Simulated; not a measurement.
# CdTe: response to strain

Aim: deform CdTe (equal xy, yz and zx engineering shear strains of +3 %) and compute stress, forces and field gradients with LAPW, PAW and all-electron datasets made for the crystal.

Program: an electronic-structure code. Level of theory: DFT PBE, scalar-relativistic. These are calculated values, not measurements.

### Step 1. Starting point

The structure is hexagonal, space group P6_3mc (No. 186). Conventional cell: a = 4.633 Å, b = 4.633 Å, c = 7.602 Å, α = 90.00°, β = 90.00°, γ = 120.00°. Around Cd (site symmetry 3m) lie 4 Te at 2.84 to 2.85 Å. Te (site symmetry 3m) is surrounded by 4 Cd at 2.84 to 2.85 Å.

Coordinates:

```
CELL_PARAMETERS angstrom
4.63327 0.00000 0.00000
-2.31663 4.01253 0.00000
0.00000 0.00000 7.60243
ATOMIC_POSITIONS crystal
Cd 0.33333 0.66667 0.00036
Cd 0.66667 0.33333 0.50036
Te 0.33333 0.66667 0.37464
Te 0.66667 0.33333 0.87464
```

Atoms are numbered in the order of the input: Cd1, Cd2, Te3, Te4.

### Step 2. The deformed structure

Space group P6_3mc before, P1 after.

### Step 3. LAPW, all electrons

input.yaml reads:

```yaml
crystal:
  lattice:
    - [4.6332671542, 0.0694990073, 0.0694990073]
    - [-2.2564456712, 3.9777775544, 0.0254384022]
    - [0.1140364827, 0.1140364827, 7.60243218]
  atoms:
    - { symbol: Cd, position: [0.3333333333, 0.6666666667, 0.00036456] }
    - { symbol: Cd, position: [0.6666666667, 0.3333333333, 0.50036456] }
    - { symbol: Te, position: [0.3333333333, 0.6666666667, 0.37463544] }
    - { symbol: Te, position: [0.6666666667, 0.3333333333, 0.87463544] }
kpoints:
  mp_grid: { grid: [8, 8, 4] }
  band_path:
    path:
      - [0.0, 0.0, 0.0]
      - [0.0, -0.5, 0.0]
      - [0.0, 0.0, 0.5]
      - [0.0, 0.0, 0.0]
      - [-0.5, 0.0, 0.0]
      - [-0.5, 0.5, -0.5]
      - [0.0, 0.0, 0.0]
      - [-0.5, 0.0, -0.5]
      - [-0.5, 0.5, 0.0]
    npoints: 5
scf:
  occupations: { method: fermi_dirac, width: 0.01 }
hamiltonian:
  xc: pbe
  pseudopotentials: { kind: all_electron, lapw: { basis_error: 0.0005 } }
output:
  forces: true
  stress: true
  eigenvalues: true
```

On the command line:

```sh
$ dft run input.yaml --threads 1 --pin off --max-ram 4096MiB --backend cpu --events-out ev --progress --plain --runs-dir out
```

Log:

```text
LAPW: plane waves up to 8.486 Å⁻¹, error target 5.0e-4 eV per atom; small_component_spin mean_spin; Cd in spheres of 1.408 Å, 20 of its electrons in bands, Dirac shells []; Te in spheres of 1.390 Å, 24 of its electrons in bands, Dirac shells []
Engine: dft
Pseudopotentials: kind: all_electron
Pseudopotential: Cd, LAPW, valence charge 20, Koelling and Harmon's equation, gaussian nucleus
Pseudopotential: Te, LAPW, valence charge 24, Koelling and Harmon's equation, gaussian nucleus
Functional definition: PBE
  parameter kappa = 0.804
  parameter beta = 0.06672455060314922
  exchange = pbe_x(kappa = kappa, mu = beta*pi^2/3)
  correlation = pbe_c(beta = beta)
Crystal: 4 atoms, lattice volume = 141.243 Å³
Basis set: ecut = 274.37900402323805 eV, 1457 PW (Γ), exchange–correlation at level 2
Bands: 53, of which v1, the nominal top of the filled ones, is band 44 counted from 1 (43 counted from 0)
Symmetry: 1 space group operations
Space group: P1 (ITA 1), of the structure as read, at distance tolerance 5.2e-5 Å
k-points: 132 of 256 (time reversal used)
Non-local potential: Cd, projectors of the file, none
Non-local potential: Te, projectors of the file, none
Initial density: superposition of atomic densities (chi_scale 0.1, normalization cell, long waves kept (reshape's long-wave potential 0.00 eV rms))
Initial wavefunctions: plane waves of lowest kinetic energy (no species holds an atomic orbital)
Functional: x = pbe(κ = 0.804, μ = 0.2195149727645171), c = pbe(β = 0.06672455060314922)
iter 1 solved again at ethr=1.39e-3 eV; its pass at ethr=1.00e-1 eV (dr2=1.23e0 eV) is discarded
SCF iter   1: F=—  HF=-674241.894979 eV  |F-HF|=—  |Δ(HF+E_count)|=         —  Δρ=2.01e-2  dr2=1.23e0  ethr=1.39e-3  ⟨swp⟩=2.0  Hψ=45003  notcnv=0
preconditioner: auto → Resta (q_TF=auto, 2.521 Å⁻¹)  ε∞=3.8  [insulator: Δε(μ)=0.997 eV  Ē_g=11.143 eV  σ=0.010 eV  W_gap=1.00  n_scr=36 (ndim 8)  ℏωp=18.7 eV  f_vac=0.222  D(μ)=0.00/eV (n_scr^D=0)  ε∞_Penn≈3.8]
SCF iter   2: F=—  HF=-674241.474494 eV  |F-HF|=—  |Δ(HF+E_count)|=   4.20e-1  Δρ=9.76e-3  dr2=2.55e-1  ethr=1.39e-3  ⟨swp⟩=2.1  Hψ=21385  notcnv=0
SCF iter   3: F=—  HF=-674241.432186 eV  |F-HF|=—  |Δ(HF+E_count)|=   4.23e-2  Δρ=5.19e-3  dr2=7.30e-2  ethr=2.90e-4  ⟨swp⟩=2.0  Hψ=21370  notcnv=0
iter 4 solved again at ethr=5.10e-6 eV; its pass at ethr=8.30e-5 eV (dr2=4.49e-3 eV) is discarded
SCF iter   4: F=—  HF=-674241.419701 eV  |F-HF|=—  |Δ(HF+E_count)|=         —  Δρ=1.48e-3  dr2=4.49e-3  ethr=5.10e-6  ⟨swp⟩=2.0  Hψ=36074  notcnv=0
the basis was enlarged: its passes take 171.6 KiB over the memory plan, 1 of 1 planned eigensolver slots
SCF iter   5: F=—  HF=-674241.421797 eV  |F-HF|=—  |Δ(HF+E_count)|=   2.10e-3  Δρ=3.12e-4  dr2=2.22e-4  ethr=5.10e-6  ⟨swp⟩=2.9  Hψ=21720  notcnv=0
SCF iter   6: F=—  HF=-674241.422128 eV  |F-HF|=—  |Δ(HF+E_count)|=   3.31e-4  Δρ=1.45e-4  dr2=6.67e-5  ethr=2.53e-7  ⟨swp⟩=3.0  Hψ=21991  notcnv=0
SCF iter   7: F=—  HF=-674241.422256 eV  |F-HF|=—  |Δ(HF+E_count)|=   1.28e-4  Δρ=5.78e-5  dr2=1.04e-5  ethr=7.58e-8  ⟨swp⟩=3.0  Hψ=21907  notcnv=0
SCF iter   8: F=—  HF=-674241.422293 eV  |F-HF|=—  |Δ(HF+E_count)|=   3.65e-5  Δρ=1.62e-5  dr2=8.58e-7  ethr=1.18e-8  ⟨swp⟩=3.0  Hψ=21902  notcnv=0
SCF iter   9: F=—  HF=-674241.422294 eV  |F-HF|=—  |Δ(HF+E_count)|=   1.72e-6  Δρ=5.59e-6  dr2=8.69e-8  ethr=9.75e-10  ⟨swp⟩=3.0  Hψ=21533  notcnv=0
SCF iter  10: F=-674241.422294 eV  HF=-674241.422294 eV  |F-HF|=3.48e-8  |Δ(HF+E_count)|=   7.87e-8  Δρ=2.41e-6  dr2=1.59e-8  ethr=9.87e-11  ⟨swp⟩=3.0  Hψ=22300  notcnv=0
SCF 1 converged in 10 iterations: F = -674241.422294 eV  dr2 = 1.59e-8
NSCF: frozen V_eff on 41 k-points
SCF converged after 10 iterations
Free energy (F): -674241.422294 eV
Harris-Foulkes:  -674241.422294 eV  (|F-HF|=3.48e-8)
Internal energy: -674241.422294 eV  (E = F + TS)
E sigma→0 (E₀):  -674241.422294 eV
Fermi energy:    8.647325 eV
--- Per-component energies (eV) ---
  E_band       = -3320.521962
  E_kinetic    = 709466.063908
  E_xc         = -18002.123262
  E_electrostatic = -1365705.362941  (all electrons and nuclei)
  E_smearing   = -0.000000  (= −TS)
  E_closure    = 0.000000  (closes the sum)
  E_atoms      = -674231.864788  (free atoms, spherical and without spin; not in F)
  Σ components = -674241.422294   (vs F -674241.422294, Δ=0.00e0)
  Basis errors (estimates in eV, not in F): energy 2.2e-4 per atom: plane waves 2.0e-4 (1.2e-4 summed), levels above the bands 0.0e0, relativity 1.2e-8, radial functions 2.0e-5, core shells 3.4e-7; eigenvalues (radial functions only) 3.2e-7; not estimated: angular momenta, meshes, grids; target (lapw.basis_error) 5.0e-4; muffin-tin radii Cd 1.408 Å, Te 1.390 Å
--- Forces (eV/Å), atoms counted from 1 ---
  atom   1  Cd    -0.21062611    -0.08182947     0.01552295
  atom   2  Cd     0.03163402    -0.09471915     0.00223062
  atom   3  Te    -0.06478800     0.09490859     0.00144290
  atom   4  Te     0.24378286     0.08164156    -0.01920177
  max |Σ_I F_I| component: 5.30e-6 eV/Å
--- Stress (GPa, compression-positive) ---
        1.076167      -0.783400      -0.484849
       -0.783400       1.056459      -0.482226
       -0.484849      -0.482226       1.021010
  P = ⅓ Tr σ = 1.0512 GPa (10.512 kbar)
--- Band table (eV; the first three rows and the last of 132) ---
  k-point 0: bands = ["-150.3000", "-150.2968", "-100.3405", "-100.3403", "-100.3370", "-100.3362", "-100.3325", "-100.3311", "-93.7835", "-93.7784", "-54.8468", "-54.8449", "-54.8423", "-54.8416", "-54.8412", "-54.8345", "-27.6748", "-27.6739", "-27.6723", "-27.6712", "-27.6692", "-27.6675", "-27.6671", "-27.6635", "-27.6634", "-27.6571", "-2.7113", "-2.3454", "0.0960", "0.0994", "0.1123", "0.1489", "0.1560", "0.3159", "0.3186", "0.3467", "0.3469", "0.6569", "4.0473", "7.4973", "7.5770", "8.1583", "8.2803", "8.3228", "8.9717", "9.9081", "12.7568", "12.9591", "13.0647", "13.8641", "14.1253", "15.5655", "15.7919"]
  k-point 1: bands = ["-150.3000", "-150.2968", "-100.3405", "-100.3403", "-100.3370", "-100.3362", "-100.3325", "-100.3311", "-93.7835", "-93.7784", "-54.8468", "-54.8449", "-54.8423", "-54.8416", "-54.8412", "-54.8345", "-27.6748", "-27.6739", "-27.6723", "-27.6712", "-27.6692", "-27.6675", "-27.6671", "-27.6635", "-27.6633", "-27.6571", "-2.6561", "-2.3963", "0.1003", "0.1155", "0.1329", "0.1456", "0.1536", "0.3211", "0.3233", "0.3434", "0.3438", "0.5132", "4.5073", "7.0239", "7.5941", "7.6747", "8.1142", "8.2027", "9.9257", "10.0237", "12.7751", "12.9413", "13.0734", "13.6210", "13.8755", "14.9235", "15.8267"]
  k-point 2: bands = ["-150.3000", "-150.2968", "-100.3405", "-100.3403", "-100.3370", "-100.3362", "-100.3325", "-100.3311", "-93.7835", "-93.7784", "-54.8468", "-54.8449", "-54.8423", "-54.8416", "-54.8412", "-54.8345", "-27.6748", "-27.6739", "-27.6723", "-27.6712", "-27.6692", "-27.6675", "-27.6671", "-27.6635", "-27.6633", "-27.6571", "-2.5284", "-2.5199", "0.1068", "0.1207", "0.1364", "0.1372", "0.2753", "0.2817", "0.3319", "0.3324", "0.3375", "0.3384", "5.6198", "5.6245", "7.7969", "7.8509", "7.9158", "7.9712", "10.2485", "10.2611", "13.1161", "13.1736", "13.3753", "13.4570", "13.5196", "13.5388", "16.3691"]
  k-point 131: bands = ["-150.3000", "-150.2968", "-100.3405", "-100.3403", "-100.3370", "-100.3362", "-100.3325", "-100.3311", "-93.7835", "-93.7784", "-54.8468", "-54.8449", "-54.8423", "-54.8416", "-54.8412", "-54.8346", "-27.6746", "-27.6740", "-27.6723", "-27.6712", "-27.6691", "-27.6673", "-27.6671", "-27.6634", "-27.6630", "-27.6571", "-2.2810", "-2.2713", "0.1766", "0.1806", "0.2090", "0.2126", "0.2960", "0.2970", "0.3429", "0.3495", "0.7198", "0.7315", "4.1078", "4.1426", "6.8845", "6.8987", "6.9270", "6.9970", "10.4444", "10.4763", "12.0871", "12.1553", "14.7496", "14.7844", "15.4585", "15.5039", "17.5002"]
```

It took 6 min on 1 thread of Intel Xeon Platinum 8488C (Sapphire Rapids), shared host; peak memory 1.5 GiB.

Read from it: pressure 1.05 GPa; gap 0.65 eV, direct at Γ; largest force 0.258 eV/Å.

### Step 4. PAW on the default files

input.yaml reads:

```yaml
crystal:
  lattice:
    - [4.6332671542, 0.0694990073, 0.0694990073]
    - [-2.2564456712, 3.9777775544, 0.0254384022]
    - [0.1140364827, 0.1140364827, 7.60243218]
  atoms:
    - { symbol: Cd, position: [0.3333333333, 0.6666666667, 0.00036456] }
    - { symbol: Cd, position: [0.6666666667, 0.3333333333, 0.50036456] }
    - { symbol: Te, position: [0.3333333333, 0.6666666667, 0.37463544] }
    - { symbol: Te, position: [0.6666666667, 0.3333333333, 0.87463544] }
kpoints:
  mp_grid: { grid: [8, 8, 4] }
scf:
  occupations: { method: fermi_dirac, width: 0.01 }
hamiltonian:
  xc: pbe
  pseudopotentials: { kind: paw }
output:
  forces: true
  stress: true
  eigenvalues: true
  efg: { contact_densities: true }
  write_density: true
  write_potential: true
  elf: true
  volumetric_format: npy
```

On the command line:

```sh
$ dft run input.yaml --threads 1 --pin off --max-ram 4096MiB --backend cpu --events-out ev --progress --plain --runs-dir out
```

Log:

```text
Cd, Te: output.efg is read without spin–orbit coupling, which moves field gradients at and beside such atoms by some per cent and up to a factor of two; PAW files take it under magnetization.noncollinear and magnetization.spin_orbit
[... 1 set-up line as earlier in the session ...]
Pseudopotentials: kind: paw
Pseudopotential: Cd, paw, valence charge 20, recommended cutoff 420 eV (normal)
Pseudopotential: Te, paw, valence charge 16, recommended cutoff 420 eV (normal)
[... 5 set-up lines as earlier in the session ...]
Crystal: 4 atoms, lattice volume = 141.243 Å³
Basis set: ecut = 420 eV, 2773 PW (Γ), exchange–correlation on 64×64×108 points (8 copies of the dense FFT grid, shifted against one another)
Bands: 44, of which v1, the nominal top of the filled ones, is band 36 counted from 1 (35 counted from 0)
[... 2 set-up lines as earlier in the session ...]
k-points: 132 of 256 (time reversal used)
Non-local potential: Cd, projectors of the file, l = 0: 3, l = 1: 2, l = 2: 2, l = 3: 1
Non-local potential: Te, projectors of the file, l = 0: 2, l = 1: 2, l = 2: 2, l = 3: 2
PAW form: soft (Blöchl's): semilocal exchange-correlation on the pseudo side does not see the compensation charge
PAW one-centre angular grid: Cd, 590 points (default); XC on 64 Gauss nodes
PAW one-centre angular grid: Te, 590 points (default); XC on 64 Gauss nodes
Initial density: superposition of atomic densities (neutral atoms: chi_scale 0, normalization atom), corrected by the library's trained network
Initial wavefunctions: pseudopotential atomic-orbital guess
[... 1 set-up line as earlier in the session ...]
SCF iter   1: F=—  HF=-30470.629176 eV  |F-HF|=—  |Δ(HF+E_count)|=         —  Δρ=1.34e-3  dr2=6.20e-3  ethr=1.77e-3  ⟨swp⟩=7.8  Hψ=24103  notcnv=0
preconditioner: auto → Resta (q_TF=auto, 2.438 Å⁻¹)  ε∞=3.8  [insulator: Δε(μ)=0.625 eV  Ē_g=11.260 eV  σ=0.010 eV  W_gap=1.00  n_scr=34 (ndim 8)  ℏωp=18.7 eV  f_vac=0.199  D(μ)=0.00/eV (n_scr^D=0)  ε∞_Penn≈3.8]
SCF iter   2: F=—  HF=-30470.628514 eV  |F-HF|=—  |Δ(HF+E_count)|=   6.62e-4  Δρ=8.02e-4  dr2=2.05e-3  ethr=8.61e-6  ⟨swp⟩=3.0  Hψ=10500  notcnv=0  defer=365
SCF iter   3: F=—  HF=-30470.628361 eV  |F-HF|=—  |Δ(HF+E_count)|=   1.53e-4  Δρ=4.03e-4  dr2=1.66e-4  ethr=2.85e-6  ⟨swp⟩=2.0  Hψ=8517  notcnv=0  defer=365
SCF iter   4: F=—  HF=-30470.628344 eV  |F-HF|=—  |Δ(HF+E_count)|=   1.68e-5  Δρ=1.18e-4  dr2=3.27e-5  ethr=2.31e-7  ⟨swp⟩=2.0  Hψ=9385  notcnv=0  defer=365
SCF iter   5: F=—  HF=-30470.628362 eV  |F-HF|=—  |Δ(HF+E_count)|=   1.74e-5  Δρ=4.77e-5  dr2=6.11e-6  ethr=4.54e-8  ⟨swp⟩=2.0  Hψ=7829  notcnv=0  defer=365
SCF iter   6: F=—  HF=-30470.628368 eV  |F-HF|=—  |Δ(HF+E_count)|=   6.53e-6  Δρ=1.29e-5  dr2=4.09e-7  ethr=8.49e-9  ⟨swp⟩=2.0  Hψ=7819  notcnv=0  defer=365
SCF iter   7: F=-30470.628369 eV  HF=-30470.628369 eV  |F-HF|=4.00e-8  |Δ(HF+E_count)|=   7.55e-7  Δρ=5.61e-6  dr2=5.48e-8  ethr=1.39e-10  ⟨swp⟩=15.2  Hψ=43334  notcnv=0
SCF 1 converged in 7 iterations: F = -30470.628369 eV  dr2 = 5.48e-8
SCF converged after 7 iterations
Free energy (F): -30470.628369 eV
Harris-Foulkes:  -30470.628369 eV  (|F-HF|=4.00e-8)
Internal energy: -30470.628369 eV  (E = F + TS)
E sigma→0 (E₀):  -30470.628369 eV
Fermi energy:    7.334173 eV
--- Per-component energies (eV) ---
  E_band       = -1609.739340
  E_kinetic    = 1370.142570
  E_local      = -11021.390641  (includes V_loc(G=0)·N_el)
  E_nonlocal   = -553.475057
  E_hartree    = 5543.658164
  E_xc         = -601.510563
  E_vxc        = -650.795365  (∫ρ·V_xc dr)
  E_paw        = -17491.973451  (= ΣΔE_a)
  E_vpaw       = -1841.544375  (= ΣTr[D̂ρ^β])
  E_aug_tail   = -0.000315  (compensation charges beyond the density's cutoff)
  E_ewald      = -7716.079075
  E_smearing   = -0.000000  (= −TS)
  E_closure    = -0.000000  (closes the sum)
  Σ components = -30470.628369   (vs F -30470.628369, Δ=0.00e0)
--- Forces (eV/Å), atoms counted from 1 ---
  atom   1  Cd    -0.21021946    -0.08168352     0.01541585
  atom   2  Cd     0.03154978    -0.09454265     0.00220900
  atom   3  Te    -0.06474558     0.09473669     0.00150164
  atom   4  Te     0.24342433     0.08149862    -0.01912579
  max |Σ_I F_I| component: 9.15e-6 eV/Å
--- Stress (GPa, compression-positive) ---
        1.064562      -0.783449      -0.485142
       -0.783449       1.044981      -0.482516
       -0.485142      -0.482516       1.009621
  P = ⅓ Tr σ = 1.0397 GPa (10.397 kbar)
--- PAW observables at the nuclei: V_zz in 10²¹ V/m², potentials from the cell's mean, atoms counted from 1 ---
  atom   1  Cd V_zz =    +2.130055   η = 0.8922   by run symmetry: allowed
            electrostatic potential = -7703.873557 V   contact ρ = 1035920.340662 e/Å³
  atom   2  Cd V_zz =    -1.455179   η = 0.3401   by run symmetry: allowed
            electrostatic potential = -7703.876424 V   contact ρ = 1035920.142690 e/Å³
  atom   3  Te V_zz =    +3.244881   η = 0.2196   by run symmetry: allowed
            electrostatic potential = -8645.968428 V   contact ρ = 1468716.868624 e/Å³
  atom   4  Te V_zz =    +1.891766   η = 0.3796   by run symmetry: allowed
            electrostatic potential = -8645.966196 V   contact ρ = 1468716.862246 e/Å³
--- Band table (eV; the first three rows and the last of 132) ---
  k-point 0: bands = ["-95.0892", "-95.0847", "-56.1543", "-56.1522", "-56.1504", "-56.1492", "-56.1486", "-56.1420", "-28.9899", "-28.9889", "-28.9877", "-28.9864", "-28.9840", "-28.9828", "-28.9827", "-28.9781", "-28.9778", "-28.9715", "-4.0247", "-3.6589", "-1.2151", "-1.2116", "-1.1989", "-1.1622", "-1.1549", "-0.9946", "-0.9920", "-0.9640", "-0.9637", "-0.6540", "2.7337", "6.1838", "6.2637", "6.8449", "6.9671", "7.0097", "7.6585", "8.5948", "11.4420", "11.6441", "11.7499", "12.5494", "12.8105", "14.2531"]
  k-point 1: bands = ["-95.0892", "-95.0847", "-56.1543", "-56.1522", "-56.1504", "-56.1492", "-56.1486", "-56.1420", "-28.9899", "-28.9889", "-28.9877", "-28.9864", "-28.9840", "-28.9828", "-28.9827", "-28.9781", "-28.9778", "-28.9715", "-3.9696", "-3.7097", "-1.2107", "-1.1957", "-1.1782", "-1.1655", "-1.1573", "-0.9894", "-0.9873", "-0.9672", "-0.9669", "-0.7978", "3.1938", "5.7107", "6.2807", "6.3614", "6.8009", "6.8895", "8.6124", "8.7104", "11.4606", "11.6267", "11.7585", "12.3064", "12.5607", "13.6090"]
  k-point 2: bands = ["-95.0892", "-95.0847", "-56.1543", "-56.1522", "-56.1504", "-56.1492", "-56.1487", "-56.1420", "-28.9899", "-28.9889", "-28.9877", "-28.9864", "-28.9840", "-28.9828", "-28.9827", "-28.9781", "-28.9778", "-28.9715", "-3.8419", "-3.8333", "-1.2042", "-1.1907", "-1.1748", "-1.1736", "-1.0356", "-1.0295", "-0.9785", "-0.9780", "-0.9734", "-0.9722", "4.3064", "4.3112", "6.4835", "6.5376", "6.6026", "6.6580", "8.9351", "8.9477", "11.8016", "11.8590", "12.0605", "12.1424", "12.2054", "12.2246"]
  k-point 131: bands = ["-95.0892", "-95.0847", "-56.1543", "-56.1523", "-56.1505", "-56.1492", "-56.1487", "-56.1421", "-28.9898", "-28.9890", "-28.9877", "-28.9863", "-28.9839", "-28.9827", "-28.9824", "-28.9781", "-28.9774", "-28.9715", "-3.5944", "-3.5847", "-1.1341", "-1.1304", "-1.1020", "-1.0983", "-1.0146", "-1.0139", "-0.9675", "-0.9612", "-0.5912", "-0.5795", "2.7943", "2.8291", "5.5710", "5.5853", "5.6135", "5.6835", "9.1311", "9.1630", "10.7735", "10.8417", "13.4350", "13.4699", "14.1439", "14.1893"]
```

Run time: 63 s. Hardware: 1 thread of Intel Xeon Platinum 8488C (Sapphire Rapids), shared host; peak memory 0.82 GiB.

In short: pressure 1.04 GPa; gap on the k mesh 0.65 eV; largest force 0.257 eV/Å; Vzz Cd1 2.13 (η = 0.89), Cd2 -1.46 (η = 0.34), Te3 3.24 (η = 0.22), Te4 1.89 (η = 0.38) (10²¹ V/m²).

Density in a lattice plane of the grid's cell (edges 4.63 and 7.60 Å, at 0.333 of the third edge), which holds Cd and Te.

Ten even steps from ' ' (0.01 e/Å³) to '@' (22.58 e/Å³):
```
                  ....      
                --**++..    
                ::++++..    
                  ....      
                            
                            
                            
                  ..        
                ::++++..    
                ==@@%%--    
                ::++++..    
                  ..        
                            
                            
                            
                            
                            
                            
                            
                            
```
Columns run along the first of these edges and rows up along the second, over one cell in 14 and 20 even steps from the bottom left corner. Atoms in the plane (fractional): Cd at (0.67, 0.50), Te at (0.67, 0.87).

ELF in the same plane.

Values, 12 rows by 8 columns:
```
0.50 0.15 0.21 0.65 0.46 0.04 0.14 0.58
0.56 0.11 0.19 0.64 0.46 0.05 0.12 0.54
0.36 0.04 0.07 0.46 0.65 0.56 0.57 0.66
0.09 0.02 0.03 0.14 0.26 0.25 0.28 0.27
0.14 0.16 0.15 0.16 0.26 0.46 0.40 0.18
0.28 0.53 0.49 0.21 0.38 0.83 0.67 0.25
0.48 0.65 0.64 0.37 0.22 0.46 0.42 0.17
0.52 0.62 0.61 0.46 0.18 0.18 0.17 0.19
0.29 0.47 0.45 0.25 0.08 0.05 0.05 0.08
0.08 0.16 0.15 0.07 0.03 0.03 0.03 0.03
0.13 0.16 0.15 0.17 0.37 0.49 0.48 0.28
0.26 0.17 0.18 0.44 0.64 0.51 0.55 0.69
```
Columns run along the first of these edges and rows up along the second, over one cell in 8 and 12 even steps from the bottom left corner. Atoms in the plane (fractional): Cd at (0.67, 0.50), Te at (0.67, 0.87).

Both are smooth fields of the valence electrons: close to the nuclei they are not physical.

The highest ELF values outside the cores: 0.70 beside Te, off the lines to its neighbours, 1.3 Å from Te; 0.70 on the Te–Cd line, 1.3 Å from Te.

(Part 1 of 2 ends here.)
